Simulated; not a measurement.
**NaFeO2-type NaLuS2, explained**

**The experiment.** The Crystallography Open Database holds a measured cell of trigonal NaLuS2 (space group R-3m) at 299.9 K (2014, doi:10.1107/S2053229614009607): a, c = 3.891, 19.850 Å, 21.69 Å³/atom.

Method: PBEsol, scalar-relativistic; no spin polarisation; PAW, 420 eV, Γ-centred 10×10×10 mesh, 0.05 eV Gaussian smearing; PAW files: the program's generated set soft_2.

The start was a prototype's sites filled with these elements; the Crystallography Open Database holds the compound in this structure.

The relaxed structure (symmetry read at 0.01 Å). It takes space group R-3m (No. 166, trigonal). Conventional cell: a = 3.849 Å, b = 3.849 Å, c = 19.765 Å, α = 90.00°, β = 90.00°, γ = 120.00°. Na (site symmetry -3m) has 6 S at 2.87 Å as nearest neighbours. Lu (site symmetry -3m) is surrounded by 6 S at 2.67 Å. S (site symmetry 3m) is surrounded by 3 Lu at 2.67 Å and 3 Na at 2.87 Å. (Shells end 15 % past the nearest neighbour.)

**Question.** Should it be a metal or an insulator?

**Answer.** Formal charges Na⁺, Lu³⁺, S²⁻ balance and leave closed shells on every ion, so a band insulator is expected, and the gap is 2.08 eV.

**Question.** What kind of gap is it?

**Answer.** It is indirect: 2.08 eV, against 3.07 eV for the smallest direct gap. Within 0.6 eV of the edges the projected states are 93 % S 3p at the top of the valence band and 79 % Lu 5d at the bottom of the conduction band. The lowest excitation takes an electron from S back to Lu, as in polar semiconductors.

**Question.** What fixes the bond lengths?

**Answer.** Shannon's ionic radii give a check on the bond lengths: Na⁺ with 6 neighbours 1.02 Å + S²⁻ 1.84 Å = 2.86 Å against a computed mean of 2.87 Å; Lu³⁺ with 6 neighbours 0.86 Å + S²⁻ 1.84 Å = 2.70 Å against a computed mean of 2.67 Å. Sums and bonds agree within 3 %, so ion sizes set the bond lengths.

**Question.** How stiff is it, in energy terms?

**Answer.** B0·V0 = 50.0 GPa × 21.13 Å³ = 6.60 eV/atom sets the scale: near the minimum ΔE ≈ ½ B0 V0 x², with x = V/V0 − 1, and a pressure of 0.5 GPa squeezes the volume by about 1 %. At the ends of the curve: x = −4.0 % predicts 5.2 meV/atom and the run gives 5.7; x = +4.0 % predicts 5.3 meV/atom and the run gives 4.9. Compression costs more and expansion less than the parabola says, since the crystal stiffens as it shrinks; B0′ measures that.

All results together:

```
Volume                                                : 21.13 Å³/atom
Band gap                                              : 2.08 eV
Smallest direct gap                                   : 3.07 eV
f electrons (orthogonalised atomic orbitals)          : Lu 13.99
Formation energy from the elements (0 K, uncorrected) : -1.85 eV/atom
Bulk modulus (Birch–Murnaghan)                        : 50 GPa
Pressure derivative B0′                               : 4.5
```

**Comparison.** The computed cell (3.849, 19.765 Å, 21.13 Å³/atom) differs from the database's by −2.6 % in volume, about −0.9 % in length. PBEsol was built to cure PBE's overestimate of volumes, and the static lattice lacks thermal expansion.

Semilocal functionals underestimate band gaps, commonly by a third or more. Spin–orbit coupling, which matters for such heavy elements, is left out.

Wall time of the runs with 4 atoms in the input, where recorded: PBEsol single point, 22 s; PBEsol fixed-volume relaxation (4 runs), 30 to 32 s each. They ran on 4 threads (processor not recorded). Each time covers all that its run computed. The program was a development build.
